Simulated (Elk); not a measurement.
# InTe (Fm-3m) in Elk: notebook, part 2 of 2

Elk 11.2.3 (patched build). Earlier steps stand in the parts before.

### Step 3. Bands dos, HTBS (cell strained at random at fixed volume)

elk.in

```
tasks
  0
  21
  10

xctype
  100 191 130

rgkmax
  8.0

gmaxvr
  14.0

lmaxapw
  9

lmaxo
  8

nrmtscf
  1.5

nempty
  8

epspot
  1e-06

epsengy
  1e-05

maxscl
  120

stype
  3

swidth
  0.001837466

wplot
  200 100 1
  -0.6 0.5

plot1d
  3 80
  0.0 -0.5 0.0
  0.0 0.0 0.0
  -0.5 0.0 0.0

sppath
  './'

avec
  -0.02134445658 5.77569656634 5.75716402224
  5.86235751669 -0.04462399271 5.78044355837
  5.85421657655 5.79083705205 -0.03648494229

atoms
  2
  'Te.in'
  1
  0.5000000000 0.5000000000 0.5000000000   0.000 0.000 0.000
  'In.in'
  1
  0.0000000000 0.0000000000 0.0000000000   0.000 0.000 0.000

ngridk
  6 6 6

vkloff
  0.5 0.5 0.5
```

Te.in

```
 'Te'                                       : spsymb
 'tellurium'                                : spname
  -52.0000                                  : spzn
   232600.5708                              : spmass
  0.277350E-06    2.6000    40.9670    600    : rminsp, rmt, rmaxsp, nrmt
  17                                        : nstsp
   1   0   1   2.00000  T                   : nsp, lsp, ksp, occsp, spcore
   2   0   1   2.00000  T
   2   1   1   2.00000  T
   2   1   2   4.00000  T
   3   0   1   2.00000  T
   3   1   1   2.00000  T
   3   1   2   4.00000  T
   3   2   2   4.00000  T
   3   2   3   6.00000  T
   4   0   1   2.00000  T
   4   1   1   2.00000  T
   4   1   2   4.00000  T
   4   2   2   4.00000  F
   4   2   3   6.00000  F
   5   0   1   2.00000  F
   5   1   1   2.00000  F
   5   1   2   2.00000  F
   1                                        : apword
    0.1500   0  F                           : apwe0, apwdm, apwve
   0                                        : nlx
   5                                        : nlorb
   0   2                                    : lorbl, lorbord
    0.1500   0  F                           : lorbe0, lorbdm, lorbve
    0.1500   1  F
   1   2                                    : lorbl, lorbord
    0.1500   0  F                           : lorbe0, lorbdm, lorbve
    0.1500   1  F
   2   2                                    : lorbl, lorbord
    0.1500   0  F                           : lorbe0, lorbdm, lorbve
    0.1500   1  F
   2   2                                    : lorbl, lorbord
    0.1500   0  F                           : lorbe0, lorbdm, lorbve
   -1.5022   0  T
   0   2                                    : lorbl, lorbord
    0.1500   0  F                           : lorbe0, lorbdm, lorbve
   -0.5594   0  T
```

In.in

```
 'In'                                       : spsymb
 'indium'                                   : spname
  -49.0000                                  : spzn
   209300.4102                              : spmass
  0.285714E-06    2.6000    54.7600    600    : rminsp, rmt, rmaxsp, nrmt
  16                                        : nstsp
   1   0   1   2.00000  T                   : nsp, lsp, ksp, occsp, spcore
   2   0   1   2.00000  T
   2   1   1   2.00000  T
   2   1   2   4.00000  T
   3   0   1   2.00000  T
   3   1   1   2.00000  T
   3   1   2   4.00000  T
   3   2   2   4.00000  T
   3   2   3   6.00000  T
   4   0   1   2.00000  T
   4   1   1   2.00000  F
   4   1   2   4.00000  F
   4   2   2   4.00000  F
   4   2   3   6.00000  F
   5   0   1   2.00000  F
   5   1   1   1.00000  F
   1                                        : apword
    0.1500   0  F                           : apwe0, apwdm, apwve
   0                                        : nlx
   5                                        : nlorb
   0   2                                    : lorbl, lorbord
    0.1500   0  F                           : lorbe0, lorbdm, lorbve
    0.1500   1  F
   1   2                                    : lorbl, lorbord
    0.1500   0  F                           : lorbe0, lorbdm, lorbve
    0.1500   1  F
   2   2                                    : lorbl, lorbord
    0.1500   0  F                           : lorbe0, lorbdm, lorbve
    0.1500   1  F
   1   2                                    : lorbl, lorbord
    0.1500   0  F                           : lorbe0, lorbdm, lorbve
   -2.7840   0  T
   2   2                                    : lorbl, lorbord
    0.1500   0  F                           : lorbe0, lorbdm, lorbve
   -0.6687   0  T
```

Potentials or basis: APW+lo.

The run is started by

```bash
OMP_NUM_THREADS=4 elk
```

INFO.OUT:

```text
┌─────────────────────────┐
│ Elk code version 11.2.3 │
└─────────────────────────┘

All units are atomic (Hartree, Bohr, etc.)

┌─────────────────────────────────────────────────┐
│ Ground-state run starting from atomic densities │
└─────────────────────────────────────────────────┘

Lattice vectors :
 -0.2134445658E-01   5.775696566       5.757164022
   5.862357517     -0.4462399271E-01   5.780443558
   5.854216577       5.790837052     -0.3648494229E-01

Reciprocal lattice vectors :
 -0.5333134873      0.5425846212      0.5450596639
  0.5345490390     -0.5369928886      0.5407033097
  0.5360383243      0.5397178990     -0.5394679320

Unit cell volume      :    394.3471323
Brillouin zone volume :   0.6290148783

Muffin-tin inner radius fraction :   0.1000000000E-01

Nuclei treated as point charges

Species : 1 (Te)
 parameters loaded from : Te.in
 name : tellurium
 nuclear charge    :   -52.00000000
 electronic charge :    52.00000000
 atomic mass :    232600.5708
 muffin-tin radius :    2.600000000
 number of radial points in muffin-tin :    897
 inner part over the whole radius :   0.9944717976E-02
 number on inner part of muffin-tin    :    646
 approximate nuclear radius :   0.8944870508E-04
 number of mesh points to nuclear radius :    338
 atomic positions (lattice), magnetic fields (Cartesian) :
  1 :   0.00000000  0.00000000  0.00000000    0.00000000  0.00000000  0.00000000

Species : 2 (In)
 parameters loaded from : In.in
 name : indium
 nuclear charge    :   -49.00000000
 electronic charge :    49.00000000
 atomic mass :    209300.4102
 muffin-tin radius :    2.600000000
 number of radial points in muffin-tin :    897
 inner part over the whole radius :   0.9845637000E-02
 number on inner part of muffin-tin    :    645
 approximate nuclear radius :   0.8768807633E-04
 number of mesh points to nuclear radius :    335
 atomic positions (lattice), magnetic fields (Cartesian) :
  1 :   0.50000000  0.50000000  0.50000000    0.00000000  0.00000000  0.00000000

Total number of atoms per unit cell :    2
Total muffin-tin volume :    147.2443533
 ratio of muffin-tin to unit cell volume :   0.3733876608
[... 119 lines left out ...]
 Coulomb potential           :     -20600.407900886
 nuclear-nuclear             :     -1243.8083986888
 electron-nuclear            :     -28357.012615216
 Madelung                    :     -15410.277126885
 xc potential                :     -443.27006084051
 exchange                    :     -329.20861034998
 correlation                 :     -5.4534611349728
 electron entropic           :    -0.39089774848507E-03
 total energy                :     -12682.499803578
[... 9 lines left out ...]
Charges :
 core                        :    66.00000000
 valence                     :    35.00000000
 interstitial                :    3.792011741
 muffin-tins (core leakage)
  species : 1 (Te)
   atom 1                    :    49.99530828     (  0.4088386358E-03)
  species : 2 (In)
   atom 1                    :    47.21267998     (  0.1319586204E-03)
 total in muffin-tins        :    97.20798826
 total calculated charge     :    100.9994146
 total charge                :    101.0000000
 error                       :   0.5853913252E-03

RMS change in Kohn-Sham potential (target) :   0.4939882571     (  0.1000000000E-05)
Absolute change in total energy (target)   :    3.253535420     (  0.1000000000E-04)

[... 13 loops left out; their totals and residuals stand in TOTENERGY.OUT and RMSDVS.OUT ...]

┌──────────────────┐
│ Loop number : 16 │
└──────────────────┘

Energies :
 Fermi                       :     0.21753786201535
 sum of occupied eigenvalues :     -7670.2972789536
 electron kinetic            :      13366.871048138
 core electron kinetic       :      12987.930097951
 Coulomb                     :     -25710.857728940
 Coulomb potential           :     -20598.768450004
 nuclear-nuclear             :     -1243.8083986888
 electron-nuclear            :     -28359.227417933
 Madelung                    :     -15411.473503938
 xc potential                :     -438.39987708706
 exchange                    :     -329.26985329447
 correlation                 :     -5.4543492871450
 electron entropic           :    -0.39329070130307E-03
 total energy                :     -12678.711276674
[... 9 lines left out ...]
Charges :
 core                        :    66.00000000
 valence                     :    35.00000000
 interstitial                :    3.755564809
 muffin-tins (core leakage)
  species : 1 (Te)
   atom 1                    :    49.96155045     (  0.4010732835E-03)
  species : 2 (In)
   atom 1                    :    47.28288474     (  0.1279948354E-03)
 total in muffin-tins        :    97.24443519
 total calculated charge     :    100.9994306
 total charge                :    101.0000000
 error                       :   0.5694066796E-03

RMS change in Kohn-Sham potential (target) :   0.4805246782E-08 (  0.1000000000E-05)
Absolute change in total energy (target)   :   0.4070159775E-05 (  0.1000000000E-04)

Convergence targets achieved

┌──────────────────┐
│ Loop number : 17 │
└──────────────────┘

Energies :
 Fermi                       :     0.21753786271025
 sum of occupied eigenvalues :     -7670.2972788633
 electron kinetic            :      13366.871048248
 core electron kinetic       :      12987.930098000
 Coulomb                     :     -25710.857729015
 Coulomb potential           :     -20598.768450099
 nuclear-nuclear             :     -1243.8083986888
 electron-nuclear            :     -28359.227417981
 Madelung                    :     -15411.473503965
 xc potential                :     -438.39987701183
 exchange                    :     -329.26985329411
 correlation                 :     -5.4543492872693
 electron entropic           :    -0.39329069959324E-03
 total energy                :     -12678.711276639
[... 9 lines left out ...]
Charges :
 core                        :    66.00000000
 valence                     :    35.00000000
 interstitial                :    3.755564817
 muffin-tins (core leakage)
  species : 1 (Te)
   atom 1                    :    49.96155045     (  0.4010732852E-03)
  species : 2 (In)
   atom 1                    :    47.28288473     (  0.1279948347E-03)
 total in muffin-tins        :    97.24443518
 total calculated charge     :    100.9994306
 total charge                :    101.0000000
 error                       :   0.5694066803E-03

┌──────────────────────────────┐
│ Self-consistent loop stopped │
└──────────────────────────────┘

Warning : core states of species 1 leak from the muffin-tin :   0.4010732852E-03

Warning : core states of species 2 leak from the muffin-tin :   0.1279948347E-03

Wrote STATE.OUT
```

BANDLINES.OUT:

```text
0.000000000      -4.511839306
   0.000000000       2.661070443

  0.4654202688      -4.511839306
  0.4654202688       2.661070443

  0.9333709565      -4.511839306
  0.9333709565       2.661070443
```

What came out:

```
Free energy                          : -345005.3096 eV
Band gap along the path              : none (metal or under the smearing width)
Density of states at the Fermi level : 1.32 states/eV per cell
```

Levels at the corners of the path, in eV from the Fermi level:
| point | band 14 | band 15 | band 16 | band 17 | band 18 | band 19 | band 20 | band 21 |
| --- | --- | --- | --- | --- | --- | --- | --- | --- |
| X | -11.47 | -7.01 | -1.37 | -1.29 | 1.11 | 1.96 | 2.05 | 2.17 |
| Γ | -12.63 | -2.25 | -1.70 | -1.60 | -1.52 | 5.14 | 5.40 | 5.48 |
| Y | -11.46 | -6.99 | -1.36 | -1.36 | 1.07 | 1.94 | 1.97 | 2.12 |

States per cell in windows of 1 eV (zero at the Fermi level; states under -8 eV left out):
```tsv
from (eV)	total	Te1_p	In2_p	In2_s	Te1_d	In2_d	Te1_s
-8.0	0.00	0.00	0.00	0.00	0.00	0.00	0.00
-7.0	0.91	0.18	0.01	0.29	0.00	0.01	0.03
-6.0	0.91	0.18	0.02	0.26	0.00	0.01	0.05
-5.0	0.56	0.16	0.04	0.07	0.00	0.00	0.02
-4.0	1.34	0.51	0.13	0.04	0.01	0.01	0.01
-3.0	1.51	0.67	0.12	0.03	0.01	0.02	0.01
-2.0	1.06	0.49	0.06	0.06	0.01	0.02	0.01
-1.0	0.89	0.25	0.07	0.18	0.02	0.01	0.02
0.0	0.80	0.21	0.07	0.17	0.02	0.01	0.02
1.0	0.12	0.01	0.02	0.01	0.01	0.00	0.01
2.0	1.49	0.13	0.35	0.02	0.09	0.02	0.07
3.0	1.44	0.16	0.27	0.03	0.10	0.03	0.02
4.0	1.77	0.32	0.32	0.05	0.12	0.03	0.02
5.0	1.35	0.26	0.24	0.03	0.08	0.03	0.01
6.0	1.41	0.18	0.26	0.02	0.08	0.05	0.01
7.0	1.00	0.12	0.14	0.01	0.08	0.05	0.00
```

Caveat: spin-orbit coupling is left out, which moves the levels of the heavy elements; some core charge leaks from the spheres.
